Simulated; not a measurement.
Two inputs for Sc₄Ti₃O₁₂

Cell: a Materials Project structure (computed, not necessarily an observed phase), atoms as given.

```cif
data_structure
_symmetry_space_group_name_H-M 'P 1'
_symmetry_Int_Tables_number 1
_cell_length_a 5.9292
_cell_length_b 6.0565
_cell_length_c 6.0797
_cell_angle_alpha 98.979
_cell_angle_beta 99.492
_cell_angle_gamma 98.930
_cell_volume 208.99
loop_
_atom_site_label
_atom_site_type_symbol
_atom_site_fract_x
_atom_site_fract_y
_atom_site_fract_z
_atom_site_occupancy
Sc1 Sc 0.30236 0.61541 0.13435 1
Sc2 Sc 0.85696 0.68027 0.39139 1
Sc3 Sc 0.39343 0.86066 0.68470 1
Sc4 Sc 0.69390 0.38768 0.86841 1
Ti5 Ti 0.00244 0.99592 0.99004 1
Ti6 Ti 0.14350 0.32501 0.60901 1
Ti7 Ti 0.61485 0.14293 0.31713 1
O8 O 0.93991 0.10664 0.32003 1
O9 O 0.32294 0.97116 0.10488 1
O10 O 0.08967 0.31136 0.92214 1
O11 O 0.04756 0.89686 0.69184 1
O12 O 0.68809 0.04933 0.91187 1
O13 O 0.92489 0.68881 0.06072 1
O14 O 0.41618 0.57547 0.82234 1
O15 O 0.81897 0.40399 0.57564 1
O16 O 0.57695 0.83431 0.41314 1
O17 O 0.57923 0.40861 0.18800 1
O18 O 0.18169 0.56137 0.42893 1
O19 O 0.40647 0.18419 0.56545 1
```

Atom numbers follow the list; atoms alike are taken as one site, whose name carries the number of the first.

Reference run. All values are calculated (DFT, PBE, plane waves and PAW, scalar-relativistic, 420 eV cutoff, Γ-centred 4×4×4 k-points, Fermi–Dirac smearing 0.02 eV), not measured.

Question: The input is changed as follows: `accuracy`: not typed → medium; `basis.ecutrho_ratio`: not typed → 9. What happens to V_zz (10²¹ V/m²) and η?

Answer: 

```
site  atom  V_zz reference  η reference  V_zz changed  η changed
 Sc1     1            3.12         0.94          3.13       0.94
 Sc2     2            4.20         0.52          4.20       0.52
 Ti5     5            4.48         0.84          4.48       0.84
 Ti7     7            7.81         0.18          7.81       0.18
  O8     8           -2.14         0.66         -2.14       0.66
  O9     9            2.26         0.73          2.26       0.73
 O11    11           -1.07         0.06         -1.07       0.06
 O13    13           -1.08         0.37         -1.08       0.37
 O15    15           -2.10         0.93         -2.10       0.93
 O16    16           -1.84         0.89         -1.84       0.88
 O18    18            3.10         0.57          3.10       0.57
 O19    19           -3.17         0.98         -3.17       0.98
```

No V_zz moves by more than 0.01. The table leaves out 7 of the 19 sites, with |V_zz| up to 5.82; their tensors move by 0.01 at most along any direction. The statements above cover all sites. SCF iterations: 9 and 9.

Run times: of two timed runs behind this (inputs of 19 atoms), the shorter took 2 min of wall time and the longer 2.1 min, on one thread of Arm Neoverse V1. Launch command: `dft run input.yaml --threads 1 --pin off --max-ram 2560MiB --backend cpu --events-out ev --progress --plain --runs-dir out`. The hosts were shared, so the times are rough. The program was a development build.
